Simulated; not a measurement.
Write the native input for the program that does the following.

```
Task                                : band structure
Functional                          : LDA
Potentials or basis                 : built-in PAW
Cutoff                              : 420 eV (not typed: the program's choice for these potentials)
k mesh                              : 7 × 7 × 7
Occupations                         : fermi-dirac, width 0.05 eV
Spin                                : spin-orbit coupling, no magnetisation
Path                                : [["G", "X", "W", "K", "G", "L", "U", "W", "L", "K"], ["U", "X"]]
Points for each segment of the path : 14
```

The system is LuN.

```
Lu N
1.0
     0.00000    2.38300    2.38300
     2.38300    0.00000    2.38300
     2.38300    2.38300    0.00000
Lu N
1 1
Cartesian
  0.0000 0.0000 0.0000
  2.3830 2.3830 2.3830
```

One way to write it, as run:

input.yaml

```yaml
crystal:
  lattice:
    - [0.0, 2.383, 2.383]
    - [2.383, 0.0, 2.383]
    - [2.383, 2.383, 0.0]
  atoms:
    - { symbol: Lu, position: [0.0, 0.0, 0.0] }
    - { symbol: "N", position: [0.5, 0.5, 0.5] }
hamiltonian:
  xc: lda
  pseudopotentials: { kind: paw_fr }
magnetization:
  noncollinear: true
  spin_orbit: true
kpoints:
  mp_grid: { grid: [7, 7, 7] }
  band_path:
    path:
      - [[0.0, 0.0, 0.0], [0.5, 0.0, 0.5], [0.5, 0.25, 0.75], [0.375, 0.375, 0.75], [0.0, 0.0, 0.0], [0.5, 0.5, 0.5], [0.625, 0.25, 0.625], [0.5, 0.25, 0.75], [0.5, 0.5, 0.5], [0.375, 0.375, 0.75]]
      - [[0.625, 0.25, 0.625], [0.5, 0.0, 0.5]]
    npoints: 14
scf:
  occupations: { method: fermi_dirac, width: 0.05 }
  n_extra_bands: 6
output:
  forces: true
  stress: true
  eigenvalues: true
  fatbands: false
```

Potentials or basis: built-in PAW.

Launch:

```console
$ dft run input.yaml --threads 2 --pin off --max-ram 5632MiB --backend cpu --events-out ev --progress --plain --runs-dir out
```

It gave:

- Pressure: -12.6 GPa
- Band gap on the k mesh: none (metal or under the smearing width)

Caveat: the pressure holds a Pulay correction of +0.5 GPa for the finite cutoff; the PAW data sets come from PBE, with cores solved anew for the run's functional, which leaves a small shift of forces and pressure.

It took 7.3 s on 2 threads of Intel(R) Xeon(R) Platinum 8488C (Sapphire Rapids), with other jobs on the host, peak memory 0.46 GiB.
